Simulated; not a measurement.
**Sr: levels along high-symmetry lines**

```
Sr
1.0
    -2.42500    2.42500    2.42500
     2.42500   -2.42500    2.42500
     2.42500    2.42500   -2.42500
Sr
1
Direct
  0.00000 0.00000 0.00000
```

Structure: COD 9008551, as refined from experiment and not relaxed. It was measured hot, at 887 K.

Method: DFT, r2SCAN, all-electron LAPW, scalar-relativistic.

Settings: a Γ-centred 10×10×10 k mesh, Fermi–Dirac smearing of 0.05 eV, basis error target 0.5 meV/atom, no spin polarisation.

Points in fractions of the reciprocal vectors of this cell: Γ (0, 0, 0), H (0.5, -0.5, 0.5), N (0, 0, 0.5), P (0.25, 0.25, 0.25). The path joins them by straight lines in the order Γ–H–N–Γ–P–H–P–N; legs that retrace an earlier one aren't tabulated. Energies are in eV from the Fermi level.

Task: Metal or insulator at this level of theory?

Result: No gap opens: metallic or semimetallic.

Task: Tabulate bands 6 to 12, counted from the lowest band of the run, along the path.

Result: 
```json
{"k (1/Å)": "0.00", "point": "Γ", "band 6": "-38.04", "band 7": "-19.31", "band 8": "-19.31", "band 9": "-19.31", "band 10": "-3.81", "band 11": "2.69", "band 12": "2.69"}
{"k (1/Å)": "0.26", "point": "", "band 6": "-38.04", "band 7": "-19.33", "band 8": "-19.32", "band 9": "-19.32", "band 10": "-3.46", "band 11": "2.53", "band 12": "2.53"}
{"k (1/Å)": "0.52", "point": "", "band 6": "-38.03", "band 7": "-19.38", "band 8": "-19.35", "band 9": "-19.35", "band 10": "-2.51", "band 11": "1.97", "band 12": "2.33"}
{"k (1/Å)": "0.78", "point": "", "band 6": "-38.03", "band 7": "-19.42", "band 8": "-19.39", "band 9": "-19.39", "band 10": "-1.22", "band 11": "0.87", "band 12": "2.49"}
{"k (1/Å)": "1.04", "point": "", "band 6": "-38.02", "band 7": "-19.43", "band 8": "-19.42", "band 9": "-19.42", "band 10": "-0.24", "band 11": "0.17", "band 12": "3.09"}
{"k (1/Å)": "1.30", "point": "H", "band 6": "-38.02", "band 7": "-19.44", "band 8": "-19.44", "band 9": "-19.44", "band 10": "-0.07", "band 11": "-0.07", "band 12": "3.68"}
{"k (1/Å)": "1.48", "point": "", "band 6": "-38.02", "band 7": "-19.44", "band 8": "-19.43", "band 9": "-19.42", "band 10": "-0.06", "band 11": "0.00", "band 12": "2.96"}
{"k (1/Å)": "1.66", "point": "", "band 6": "-38.02", "band 7": "-19.45", "band 8": "-19.41", "band 9": "-19.39", "band 10": "-0.05", "band 11": "0.02", "band 12": "2.25"}
{"k (1/Å)": "1.85", "point": "", "band 6": "-38.02", "band 7": "-19.47", "band 8": "-19.39", "band 9": "-19.35", "band 10": "-0.35", "band 11": "-0.01", "band 12": "1.99"}
{"k (1/Å)": "2.03", "point": "", "band 6": "-38.03", "band 7": "-19.48", "band 8": "-19.37", "band 9": "-19.32", "band 10": "-0.78", "band 11": "0.03", "band 12": "1.59"}
{"k (1/Å)": "2.21", "point": "N", "band 6": "-38.03", "band 7": "-19.49", "band 8": "-19.37", "band 9": "-19.31", "band 10": "-0.95", "band 11": "0.05", "band 12": "1.45"}
{"k (1/Å)": "2.39", "point": "", "band 6": "-38.03", "band 7": "-19.47", "band 8": "-19.36", "band 9": "-19.31", "band 10": "-1.52", "band 11": "0.51", "band 12": "1.54"}
{"k (1/Å)": "2.58", "point": "", "band 6": "-38.03", "band 7": "-19.43", "band 8": "-19.35", "band 9": "-19.31", "band 10": "-2.38", "band 11": "1.23", "band 12": "1.80"}
{"k (1/Å)": "2.76", "point": "", "band 6": "-38.04", "band 7": "-19.37", "band 8": "-19.33", "band 9": "-19.31", "band 10": "-3.14", "band 11": "1.99", "band 12": "2.17"}
{"k (1/Å)": "2.94", "point": "", "band 6": "-38.04", "band 7": "-19.32", "band 8": "-19.31", "band 9": "-19.31", "band 10": "-3.63", "band 11": "2.53", "band 12": "2.56"}
{"k (1/Å)": "3.13", "point": "Γ", "band 6": "-38.04", "band 7": "-19.31", "band 8": "-19.31", "band 9": "-19.31", "band 10": "-3.81", "band 11": "2.69", "band 12": "2.69"}
{"k (1/Å)": "3.35", "point": "", "band 6": "-38.04", "band 7": "-19.33", "band 8": "-19.31", "band 9": "-19.31", "band 10": "-3.55", "band 11": "2.44", "band 12": "2.44"}
{"k (1/Å)": "3.58", "point": "", "band 6": "-38.04", "band 7": "-19.40", "band 8": "-19.32", "band 9": "-19.32", "band 10": "-2.82", "band 11": "1.76", "band 12": "1.76"}
{"k (1/Å)": "3.80", "point": "", "band 6": "-38.03", "band 7": "-19.44", "band 8": "-19.34", "band 9": "-19.34", "band 10": "-1.74", "band 11": "1.08", "band 12": "1.08"}
{"k (1/Å)": "4.03", "point": "", "band 6": "-38.03", "band 7": "-19.44", "band 8": "-19.37", "band 9": "-19.37", "band 10": "-0.50", "band 11": "0.61", "band 12": "0.61"}
{"k (1/Å)": "4.25", "point": "P", "band 6": "-38.03", "band 7": "-19.40", "band 8": "-19.40", "band 9": "-19.40", "band 10": "0.35", "band 11": "0.35", "band 12": "0.35"}
{"k (1/Å)": "4.47", "point": "", "band 6": "-38.03", "band 7": "-19.42", "band 8": "-19.42", "band 9": "-19.34", "band 10": "0.23", "band 11": "0.23", "band 12": "0.35"}
{"k (1/Å)": "4.70", "point": "", "band 6": "-38.03", "band 7": "-19.44", "band 8": "-19.44", "band 9": "-19.33", "band 10": "0.17", "band 11": "0.17", "band 12": "0.46"}
{"k (1/Å)": "4.92", "point": "", "band 6": "-38.02", "band 7": "-19.44", "band 8": "-19.44", "band 9": "-19.36", "band 10": "0.09", "band 11": "0.09", "band 12": "1.20"}
{"k (1/Å)": "5.15", "point": "", "band 6": "-38.02", "band 7": "-19.44", "band 8": "-19.44", "band 9": "-19.41", "band 10": "-0.01", "band 11": "-0.01", "band 12": "2.53"}
{"k (1/Å)": "5.37", "point": "H", "band 6": "-38.02", "band 7": "-19.44", "band 8": "-19.44", "band 9": "-19.44", "band 10": "-0.07", "band 11": "-0.07", "band 12": "3.68"}
{"k (1/Å)": "6.49", "point": "P", "band 6": "-38.03", "band 7": "-19.40", "band 8": "-19.40", "band 9": "-19.40", "band 10": "0.35", "band 11": "0.35", "band 12": "0.35"}
{"k (1/Å)": "6.62", "point": "", "band 6": "-38.03", "band 7": "-19.42", "band 8": "-19.39", "band 9": "-19.37", "band 10": "0.16", "band 11": "0.21", "band 12": "0.57"}
{"k (1/Å)": "6.75", "point": "", "band 6": "-38.03", "band 7": "-19.45", "band 8": "-19.39", "band 9": "-19.34", "band 10": "-0.23", "band 11": "0.12", "band 12": "0.83"}
{"k (1/Å)": "6.88", "point": "", "band 6": "-38.03", "band 7": "-19.47", "band 8": "-19.38", "band 9": "-19.32", "band 10": "-0.61", "band 11": "0.07", "band 12": "1.12"}
{"k (1/Å)": "7.01", "point": "", "band 6": "-38.03", "band 7": "-19.48", "band 8": "-19.37", "band 9": "-19.31", "band 10": "-0.86", "band 11": "0.06", "band 12": "1.36"}
{"k (1/Å)": "7.14", "point": "N", "band 6": "-38.03", "band 7": "-19.49", "band 8": "-19.37", "band 9": "-19.31", "band 10": "-0.95", "band 11": "0.05", "band 12": "1.45"}
```

Timing: the run behind this took 2.7 s of wall time on one thread (processor not recorded). The program was a development build.
